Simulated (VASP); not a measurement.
# TiAs (P6_3/mmc) in VASP: a series of runs, part 2 of 8

VASP 6.6.1.

### Step 10. Equation of state, PBE, 17.13 Å³/atom

The input, INCAR:

```
  PREC = Accurate
  ENCUT = 250
  EDIFF = 1E-7
  ISMEAR = 1
  SIGMA = 0.1
  LREAL = F
  LASPH = T
  NELM = 100
  ALGO = Normal
  ISIF = 2
  LWAVE = F
  LCHARG = F
  GGA = PE
  ADDGRID = F
```

The input, KPOINTS:

```
regular mesh
0
Gamma
  6 6 3
```

The input, POSCAR:

```
TiAs
1.0
    3.6430113493      0.0000000000      0.0000000000
   -1.8215056747      3.1549403748      0.0000000000
    0.0000000000      0.0000000000      5.9628177581
As Ti
2 2
Direct
    0.3333333333      0.6666666667      0.2500000000
    0.6666666667      0.3333333333      0.7500000000
    0.0000000000      0.0000000000      0.0000000000
    0.0000000000      0.0000000000      0.5000000000
```

Command:

```console
> cat potpaw_PBE.64/As/POTCAR potpaw_PBE.64/Ti/POTCAR > POTCAR
> mpirun -np 1 vasp_std > vasp.out
```

Wall time 6.6 s (1 thread of Intel Xeon Platinum 8559C (Emerald Rapids), shared host); peak memory 0.13 GiB.

The run converged, but some of its settings lie outside the range that counts as converged, so its numbers aren't taken as properties of the crystal.

What came out:

```
Free energy            : -28.4291 eV
Pressure               : 4.5 GPa
Band gap on the k mesh : none (metal or under the smearing width)
```

Caveat: the cutoff is under 1.25 times the usual one of these potentials, so pressure, stress and relaxed cells hold a basis-set (Pulay) error.

### Step 11. Equation of state, PBE, 18.19 Å³/atom

INCAR is that of step 10.

KPOINTS is that of step 10.

The input, POSCAR:

```
TiAs
1.0
    3.7166273721      0.0000000000      0.0000000000
   -1.8583136860      3.2186937206      0.0000000000
    0.0000000000      0.0000000000      6.0833111867
As Ti
2 2
Direct
    0.3333333333      0.6666666667      0.2500000000
    0.6666666667      0.3333333333      0.7500000000
    0.0000000000      0.0000000000      0.0000000000
    0.0000000000      0.0000000000      0.5000000000
```

Command:

```console
> cat potpaw_PBE.64/As/POTCAR potpaw_PBE.64/Ti/POTCAR > POTCAR
> mpirun -np 1 vasp_std > vasp.out
```

It took 7.3 s on 1 thread of Intel Xeon Platinum 8559C (Emerald Rapids), shared host; peak memory 0.13 GiB.

These settings aren't checked as converged: the numbers below hold their error.

Results:

```yaml
Free_energy: -28.4481 eV
Pressure: -2.9 GPa
Band_gap_on_the_k_mesh: none (metal or under the smearing width)
```

Caveat: the cutoff is under 1.25 times the usual one of these potentials, so pressure, stress and relaxed cells hold a basis-set (Pulay) error.

### Step 12. Equation of state, PBE, 17.13 Å³/atom

Edit INCAR of step 11 so:

```diff
@@ -1,3 +1,3 @@
   PREC = Accurate
-  ENCUT = 250
+  ENCUT = 300
   EDIFF = 1E-7
```

KPOINTS is that of step 11.

The input, POSCAR:

```
TiAs
1.0
    3.6430113493      0.0000000000      0.0000000000
   -1.8215056747      3.1549403748      0.0000000000
    0.0000000000      0.0000000000      5.9628177581
As Ti
2 2
Direct
    0.3333333333      0.6666666667      0.2500000000
    0.6666666667      0.3333333333      0.7500000000
    0.0000000000      0.0000000000      0.0000000000
    0.0000000000      0.0000000000      0.5000000000
```

Potentials or basis: VASP PAW PBE potentials, release 64 (As, Ti).

Command:

```console
> cat potpaw_PBE.64/As/POTCAR potpaw_PBE.64/Ti/POTCAR > POTCAR
> mpirun -np 1 vasp_std > vasp.out
```

It took 7.7 s on 1 thread of Intel Xeon Platinum 8559C (Emerald Rapids), shared host; peak memory 0.15 GiB.

These settings aren't checked as converged: the numbers below hold their error.

Results:

```yaml
Free_energy: -28.4290 eV
Pressure: 4.6 GPa
Band_gap_on_the_k_mesh: none (metal or under the smearing width)
```

### Step 13. Equation of state, PBE, 18.19 Å³/atom

INCAR is that of step 12.

KPOINTS is that of step 12.

The input, POSCAR:

```
TiAs
1.0
    3.7166273721      0.0000000000      0.0000000000
   -1.8583136860      3.2186937206      0.0000000000
    0.0000000000      0.0000000000      6.0833111867
As Ti
2 2
Direct
    0.3333333333      0.6666666667      0.2500000000
    0.6666666667      0.3333333333      0.7500000000
    0.0000000000      0.0000000000      0.0000000000
    0.0000000000      0.0000000000      0.5000000000
```

Command:

```console
> cat potpaw_PBE.64/As/POTCAR potpaw_PBE.64/Ti/POTCAR > POTCAR
> mpirun -np 1 vasp_std > vasp.out
```

It took 8.2 s on 1 thread of Intel Xeon Platinum 8559C (Emerald Rapids), shared host; peak memory 0.14 GiB.

These settings aren't checked as converged: the numbers below hold their error.

Results:

```
Free energy            : -28.4479 eV
Pressure               : -2.8 GPa
Band gap on the k mesh : none (metal or under the smearing width)
```

### Step 14. Equation of state, PBE, 17.13 Å³/atom

Edit INCAR of step 13 so:

```diff
@@ -1,3 +1,3 @@
   PREC = Accurate
-  ENCUT = 300
+  ENCUT = 350
   EDIFF = 1E-7
```

KPOINTS is that of step 13.

The input, POSCAR:

```
TiAs
1.0
    3.6430113493      0.0000000000      0.0000000000
   -1.8215056747      3.1549403748      0.0000000000
    0.0000000000      0.0000000000      5.9628177581
As Ti
2 2
Direct
    0.3333333333      0.6666666667      0.2500000000
    0.6666666667      0.3333333333      0.7500000000
    0.0000000000      0.0000000000      0.0000000000
    0.0000000000      0.0000000000      0.5000000000
```

Command:

```console
> cat potpaw_PBE.64/As/POTCAR potpaw_PBE.64/Ti/POTCAR > POTCAR
> mpirun -np 1 vasp_std > vasp.out
```

Wall time 7.9 s (1 thread of Intel Xeon Platinum 8559C (Emerald Rapids), shared host); peak memory 0.15 GiB.

These settings aren't checked as converged: the numbers below hold their error.

What came out:

| Quantity | Value |
| --- | --- |
| Free energy | -28.4293 eV |
| Pressure | 4.6 GPa |
| Band gap on the k mesh | none (metal or under the smearing width) |

### Step 15. Equation of state, PBE, 18.19 Å³/atom

INCAR is that of step 14.

KPOINTS is that of step 14.

The input, POSCAR:

```
TiAs
1.0
    3.7166273721      0.0000000000      0.0000000000
   -1.8583136860      3.2186937206      0.0000000000
    0.0000000000      0.0000000000      6.0833111867
As Ti
2 2
Direct
    0.3333333333      0.6666666667      0.2500000000
    0.6666666667      0.3333333333      0.7500000000
    0.0000000000      0.0000000000      0.0000000000
    0.0000000000      0.0000000000      0.5000000000
```

Potentials or basis: VASP PAW PBE potentials, release 64 (As, Ti).

Command:

```console
> cat potpaw_PBE.64/As/POTCAR potpaw_PBE.64/Ti/POTCAR > POTCAR
> mpirun -np 1 vasp_std > vasp.out
```

It took 8.2 s on 1 thread of Intel Xeon Platinum 8559C (Emerald Rapids), shared host; peak memory 0.15 GiB.

These settings aren't checked as converged: the numbers below hold their error.

What came out:

```
Free energy            : -28.4481 eV
Pressure               : -2.8 GPa
Band gap on the k mesh : none (metal or under the smearing width)
```

### Step 16. Equation of state, PBE, 17.13 Å³/atom

Edit INCAR of step 15 so:

```diff
@@ -1,3 +1,3 @@
   PREC = Accurate
-  ENCUT = 350
+  ENCUT = 250
   EDIFF = 1E-7
```

The input, KPOINTS:

```
regular mesh
0
Gamma
  8 8 4
```

The input, POSCAR:

```
TiAs
1.0
    3.6430113493      0.0000000000      0.0000000000
   -1.8215056747      3.1549403748      0.0000000000
    0.0000000000      0.0000000000      5.9628177581
As Ti
2 2
Direct
    0.3333333333      0.6666666667      0.2500000000
    0.6666666667      0.3333333333      0.7500000000
    0.0000000000      0.0000000000      0.0000000000
    0.0000000000      0.0000000000      0.5000000000
```

Command:

```console
> cat potpaw_PBE.64/As/POTCAR potpaw_PBE.64/Ti/POTCAR > POTCAR
> mpirun -np 1 vasp_std > vasp.out
```

Wall time 9.4 s (1 thread of Intel Xeon Platinum 8559C (Emerald Rapids), shared host); peak memory 0.13 GiB.

These settings aren't checked as converged: the numbers below hold their error.

What came out:

* Free energy: -28.4413 eV
* Pressure: 4.4 GPa
* Band gap on the k mesh: none (metal or under the smearing width)

Caveat: the cutoff is under 1.25 times the usual one of these potentials, so pressure, stress and relaxed cells hold a basis-set (Pulay) error.

### Step 17. Equation of state, PBE, 18.19 Å³/atom

INCAR is that of step 16.

KPOINTS is that of step 16.

The input, POSCAR:

```
TiAs
1.0
    3.7166273721      0.0000000000      0.0000000000
   -1.8583136860      3.2186937206      0.0000000000
    0.0000000000      0.0000000000      6.0833111867
As Ti
2 2
Direct
    0.3333333333      0.6666666667      0.2500000000
    0.6666666667      0.3333333333      0.7500000000
    0.0000000000      0.0000000000      0.0000000000
    0.0000000000      0.0000000000      0.5000000000
```

Command:

```console
> cat potpaw_PBE.64/As/POTCAR potpaw_PBE.64/Ti/POTCAR > POTCAR
> mpirun -np 1 vasp_std > vasp.out
```

Wall time 10 s (1 thread of Intel Xeon Platinum 8559C (Emerald Rapids), shared host); peak memory 0.14 GiB.

The run converged, but some of its settings lie outside the range that counts as converged, so its numbers aren't taken as properties of the crystal.

Results:

| Item | Value |
| --- | --- |
| Free energy | -28.4570 eV |
| Pressure | -3.1 GPa |
| Band gap on the k mesh | none (metal or under the smearing width) |

Caveat: the cutoff is under 1.25 times the usual one of these potentials, so pressure, stress and relaxed cells hold a basis-set (Pulay) error.

### Step 18. Equation of state, PBE, 17.13 Å³/atom

Edit INCAR of step 17 so:

```diff
@@ -1,3 +1,3 @@
   PREC = Accurate
-  ENCUT = 250
+  ENCUT = 450
   EDIFF = 1E-7
```

The input, KPOINTS:

```
regular mesh
0
Gamma
  6 6 3
```

The input, POSCAR:

```
TiAs
1.0
    3.6430113493      0.0000000000      0.0000000000
   -1.8215056747      3.1549403748      0.0000000000
    0.0000000000      0.0000000000      5.9628177581
As Ti
2 2
Direct
    0.3333333333      0.6666666667      0.2500000000
    0.6666666667      0.3333333333      0.7500000000
    0.0000000000      0.0000000000      0.0000000000
    0.0000000000      0.0000000000      0.5000000000
```

Potentials or basis: VASP PAW PBE potentials, release 64 (As, Ti).

Command:

```console
> cat potpaw_PBE.64/As/POTCAR potpaw_PBE.64/Ti/POTCAR > POTCAR
> mpirun -np 1 vasp_std > vasp.out
```

It took 15 s on 1 thread of Intel Xeon Platinum 8559C (Emerald Rapids), shared host; peak memory 0.17 GiB.

The run converged, but some of its settings lie outside the range that counts as converged, so its numbers aren't taken as properties of the crystal.

Results:

| Item | Value |
| --- | --- |
| Free energy | -28.4294 eV |
| Pressure | 4.6 GPa |
| Band gap on the k mesh | none (metal or under the smearing width) |

### Step 19. Equation of state, PBE, 18.19 Å³/atom

INCAR is that of step 18.

KPOINTS is that of step 18.

The input, POSCAR:

```
TiAs
1.0
    3.7166273721      0.0000000000      0.0000000000
   -1.8583136860      3.2186937206      0.0000000000
    0.0000000000      0.0000000000      6.0833111867
As Ti
2 2
Direct
    0.3333333333      0.6666666667      0.2500000000
    0.6666666667      0.3333333333      0.7500000000
    0.0000000000      0.0000000000      0.0000000000
    0.0000000000      0.0000000000      0.5000000000
```

Command:

```console
> cat potpaw_PBE.64/As/POTCAR potpaw_PBE.64/Ti/POTCAR > POTCAR
> mpirun -np 1 vasp_std > vasp.out
```

It took 12 s on 1 thread of Intel Xeon Platinum 8559C (Emerald Rapids), shared host; peak memory 0.17 GiB.

These settings aren't checked as converged: the numbers below hold their error.

What came out:

```
Free energy            : -28.4481 eV
Pressure               : -2.8 GPa
Band gap on the k mesh : none (metal or under the smearing width)
```

### Step 20. Equation of state, PBE, 17.13 Å³/atom

Edit INCAR of step 19 so:

```diff
@@ -1,3 +1,3 @@
   PREC = Accurate
-  ENCUT = 450
+  ENCUT = 300
   EDIFF = 1E-7
```

The input, KPOINTS:

```
regular mesh
0
Gamma
  8 8 4
```

The input, POSCAR:

```
TiAs
1.0
    3.6430113493      0.0000000000      0.0000000000
   -1.8215056747      3.1549403748      0.0000000000
    0.0000000000      0.0000000000      5.9628177581
As Ti
2 2
Direct
    0.3333333333      0.6666666667      0.2500000000
    0.6666666667      0.3333333333      0.7500000000
    0.0000000000      0.0000000000      0.0000000000
    0.0000000000      0.0000000000      0.5000000000
```

Command:

```console
> cat potpaw_PBE.64/As/POTCAR potpaw_PBE.64/Ti/POTCAR > POTCAR
> mpirun -np 1 vasp_std > vasp.out
```

It took 12 s on 1 thread of Intel Xeon Platinum 8559C (Emerald Rapids), shared host; peak memory 0.15 GiB.

These settings aren't checked as converged: the numbers below hold their error.

What came out:

| Property | Result |
| --- | --- |
| Free energy | -28.4411 eV |
| Pressure | 4.5 GPa |
| Band gap on the k mesh | none (metal or under the smearing width) |

### Step 21. Equation of state, PBE, 18.19 Å³/atom

INCAR is that of step 20.

KPOINTS is that of step 20.

The input, POSCAR:

```
TiAs
1.0
    3.7166273721      0.0000000000      0.0000000000
   -1.8583136860      3.2186937206      0.0000000000
    0.0000000000      0.0000000000      6.0833111867
As Ti
2 2
Direct
    0.3333333333      0.6666666667      0.2500000000
    0.6666666667      0.3333333333      0.7500000000
    0.0000000000      0.0000000000      0.0000000000
    0.0000000000      0.0000000000      0.5000000000
```

Potentials or basis: VASP PAW PBE potentials, release 64 (As, Ti).

Command:

```console
> cat potpaw_PBE.64/As/POTCAR potpaw_PBE.64/Ti/POTCAR > POTCAR
> mpirun -np 1 vasp_std > vasp.out
```

Wall time 13 s (1 thread of Intel Xeon Platinum 8559C (Emerald Rapids), shared host); peak memory 0.15 GiB.

These settings aren't checked as converged: the numbers below hold their error.

What came out:

```yaml
Free_energy: -28.4567 eV
Pressure: -3.0 GPa
Band_gap_on_the_k_mesh: none (metal or under the smearing width)
```

### Step 22. Equation of state, PBE, 17.13 Å³/atom

Edit INCAR of step 21 so:

```diff
@@ -1,3 +1,3 @@
   PREC = Accurate
-  ENCUT = 300
+  ENCUT = 550
   EDIFF = 1E-7
```

The input, KPOINTS:

```
regular mesh
0
Gamma
  6 6 3
```

The input, POSCAR:

```
TiAs
1.0
    3.6430113493      0.0000000000      0.0000000000
   -1.8215056747      3.1549403748      0.0000000000
    0.0000000000      0.0000000000      5.9628177581
As Ti
2 2
Direct
    0.3333333333      0.6666666667      0.2500000000
    0.6666666667      0.3333333333      0.7500000000
    0.0000000000      0.0000000000      0.0000000000
    0.0000000000      0.0000000000      0.5000000000
```

Command:

```console
> cat potpaw_PBE.64/As/POTCAR potpaw_PBE.64/Ti/POTCAR > POTCAR
> mpirun -np 1 vasp_std > vasp.out
```

Run time: 15 s. Hardware: 1 thread of Intel Xeon Platinum 8559C (Emerald Rapids), shared host; peak memory 0.19 GiB.

The run converged, but some of its settings lie outside the range that counts as converged, so its numbers aren't taken as properties of the crystal.

What came out:

```yaml
Free_energy: -28.4295 eV
Pressure: 4.7 GPa
Band_gap_on_the_k_mesh: none (metal or under the smearing width)
```

### Step 23. Equation of state, PBE, 18.19 Å³/atom

INCAR is that of step 22.

KPOINTS is that of step 22.

The input, POSCAR:

```
TiAs
1.0
    3.7166273721      0.0000000000      0.0000000000
   -1.8583136860      3.2186937206      0.0000000000
    0.0000000000      0.0000000000      6.0833111867
As Ti
2 2
Direct
    0.3333333333      0.6666666667      0.2500000000
    0.6666666667      0.3333333333      0.7500000000
    0.0000000000      0.0000000000      0.0000000000
    0.0000000000      0.0000000000      0.5000000000
```

Command:

```console
> cat potpaw_PBE.64/As/POTCAR potpaw_PBE.64/Ti/POTCAR > POTCAR
> mpirun -np 1 vasp_std > vasp.out
```

Wall time 15 s (1 thread of Intel Xeon Platinum 8559C (Emerald Rapids), shared host); peak memory 0.19 GiB.

The run converged, but some of its settings lie outside the range that counts as converged, so its numbers aren't taken as properties of the crystal.

What came out:

- Free energy: -28.4482 eV
- Pressure: -2.8 GPa
- Band gap on the k mesh: none (metal or under the smearing width)

### Step 24. Equation of state, PBE, 17.13 Å³/atom

Edit INCAR of step 23 so:

```diff
@@ -1,3 +1,3 @@
   PREC = Accurate
-  ENCUT = 550
+  ENCUT = 250
   EDIFF = 1E-7
```

The input, KPOINTS:

```
regular mesh
0
Gamma
  9 9 5
```

The input, POSCAR:

```
TiAs
1.0
    3.6430113493      0.0000000000      0.0000000000
   -1.8215056747      3.1549403748      0.0000000000
    0.0000000000      0.0000000000      5.9628177581
As Ti
2 2
Direct
    0.3333333333      0.6666666667      0.2500000000
    0.6666666667      0.3333333333      0.7500000000
    0.0000000000      0.0000000000      0.0000000000
    0.0000000000      0.0000000000      0.5000000000
```

Potentials or basis: VASP PAW PBE potentials, release 64 (As, Ti).

Command:

```console
> cat potpaw_PBE.64/As/POTCAR potpaw_PBE.64/Ti/POTCAR > POTCAR
> mpirun -np 1 vasp_std > vasp.out
```

Wall time 12 s (1 thread of Intel Xeon Platinum 8559C (Emerald Rapids), shared host); peak memory 0.14 GiB.

The run converged, but some of its settings lie outside the range that counts as converged, so its numbers aren't taken as properties of the crystal.

Results:

* Free energy: -28.4132 eV
* Pressure: 4.6 GPa
* Band gap on the k mesh: none (metal or under the smearing width)

Caveat: the cutoff is under 1.25 times the usual one of these potentials, so pressure, stress and relaxed cells hold a basis-set (Pulay) error.

### Step 25. Equation of state, PBE, 18.19 Å³/atom

INCAR is that of step 24.

KPOINTS is that of step 24.

The input, POSCAR:

```
TiAs
1.0
    3.7166273721      0.0000000000      0.0000000000
   -1.8583136860      3.2186937206      0.0000000000
    0.0000000000      0.0000000000      6.0833111867
As Ti
2 2
Direct
    0.3333333333      0.6666666667      0.2500000000
    0.6666666667      0.3333333333      0.7500000000
    0.0000000000      0.0000000000      0.0000000000
    0.0000000000      0.0000000000      0.5000000000
```

Command:

```console
> cat potpaw_PBE.64/As/POTCAR potpaw_PBE.64/Ti/POTCAR > POTCAR
> mpirun -np 1 vasp_std > vasp.out
```

It took 13 s on 1 thread of Intel Xeon Platinum 8559C (Emerald Rapids), shared host; peak memory 0.13 GiB.

These settings aren't checked as converged: the numbers below hold their error.

Results:

* Free energy: -28.4341 eV
* Pressure: -2.9 GPa
* Band gap on the k mesh: none (metal or under the smearing width)

Caveat: the cutoff is under 1.25 times the usual one of these potentials, so pressure, stress and relaxed cells hold a basis-set (Pulay) error.

### Step 26. Equation of state, PBE, 17.13 Å³/atom

Edit INCAR of step 25 so:

```diff
@@ -1,3 +1,3 @@
   PREC = Accurate
-  ENCUT = 250
+  ENCUT = 350
   EDIFF = 1E-7
```

The input, KPOINTS:

```
regular mesh
0
Gamma
  8 8 4
```

The input, POSCAR:

```
TiAs
1.0
    3.6430113493      0.0000000000      0.0000000000
   -1.8215056747      3.1549403748      0.0000000000
    0.0000000000      0.0000000000      5.9628177581
As Ti
2 2
Direct
    0.3333333333      0.6666666667      0.2500000000
    0.6666666667      0.3333333333      0.7500000000
    0.0000000000      0.0000000000      0.0000000000
    0.0000000000      0.0000000000      0.5000000000
```

Command:

```console
> cat potpaw_PBE.64/As/POTCAR potpaw_PBE.64/Ti/POTCAR > POTCAR
> mpirun -np 1 vasp_std > vasp.out
```

It took 13 s on 1 thread of Intel Xeon Platinum 8559C (Emerald Rapids), shared host; peak memory 0.15 GiB.

The run converged, but some of its settings lie outside the range that counts as converged, so its numbers aren't taken as properties of the crystal.

What came out:

| Quantity | Value |
| --- | --- |
| Free energy | -28.4414 eV |
| Pressure | 4.5 GPa |
| Band gap on the k mesh | none (metal or under the smearing width) |

(Continued in part 3 of 8.)
